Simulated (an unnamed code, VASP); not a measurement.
## YN: VASP beside the unnamed code

INCAR

```
ALGO = Fast
EDIFF = 1E-6
ENCUT = 520
GGA = PS
ISIF = 2
ISMEAR = 0
LASPH = True
LCHARG = False
LREAL = False
LWAVE = False
NBANDS = 24
NELM = 100
PREC = Accurate
SIGMA = 0.05
```

The input KPOINTS:

```
k-points
0
Gamma
  12 12 8
```

File POSCAR:

```
YN
1.0
    3.8841334078      0.0045650536      0.0062617991
   -1.9381132515      3.3393993182     -0.0139066812
    0.0076412427     -0.0151838887      4.7515219042
Y N
2 2
Direct
    0.3218862061      0.6585006174      0.7655684755
    0.6578232331      0.3280626961      0.2405635768
    0.3444573545      0.6707854246      0.2493143785
    0.6758332063      0.3426512619      0.7445535691
```

Input for the unnamed code:

```yaml
crystal:
  lattice:
    - [3.8841334078, 0.0045650536, 0.0062617991]
    - [-1.9381132515, 3.3393993182, -0.0139066812]
    - [0.0076412427, -0.0151838887, 4.7515219042]
  atoms:
    - { symbol: "Y", position: [0.3218862061, 0.6585006174, 0.7655684755] }
    - { symbol: "Y", position: [0.6578232331, 0.3280626961, 0.2405635768] }
    - { symbol: "N", position: [0.3444573545, 0.6707854246, 0.2493143785] }
    - { symbol: "N", position: [0.6758332063, 0.3426512619, 0.7445535691] }
basis:
  ecutwfc: 420
kpoints:
  mp_grid: { grid: [12, 12, 8] }
hamiltonian:
  xc: pbesol
scf:
  occupations: { method: gaussian, width: 0.05 }
output:
  forces: true
  stress: true
  eigenvalues: true
  populations: true
```

Change from the starting cell: all atoms moved at random, cell strained at random.

Alike in both runs: task single point; functional PBEsol; k mesh 12 × 12 × 8; occupations gaussian, width 0.05 eV; no spin polarisation.

|  | VASP | unnamed code |
| --- | --- | --- |
| version | VASP 6.6.1 | unnamed code |
| potentials or method | VASP PAW PBE potentials, release 64 (Y_sv, N) | scalar-relativistic, plane waves, PAW |
| plane-wave cutoff (eV) | 520 | 420 |
| valence electrons in the cell | 32 | 32 |

The unnamed code gave:

| Quantity | Value |
| --- | --- |
| gap on the k mesh at the Fermi level (eV) | 0.64 |
| least direct gap on the mesh (eV) | 0.78 |
| pressure (GPa) | 14.4 |
| largest component of the traceless stress (GPa) | 0.73 |
| rms of the force components (eV/Å) | 0.765 |

Question: Estimate VASP's values.

Answer: gap on the k mesh at the Fermi level (eV): 0.63; least direct gap on the mesh (eV): 0.77; pressure (GPa): 14.3; largest component of the traceless stress (GPa): 0.73; rms of the force components (eV/Å): 0.766.

Atom by atom the forces differ by 0.002 eV/Å (rms over components). The functional is the same, so the differences come from potentials, cutoffs and numerics.

Caveats: the PAW data sets were made with another functional, which shifts forces and pressure a little (VASP). A k mesh can miss the band edges.
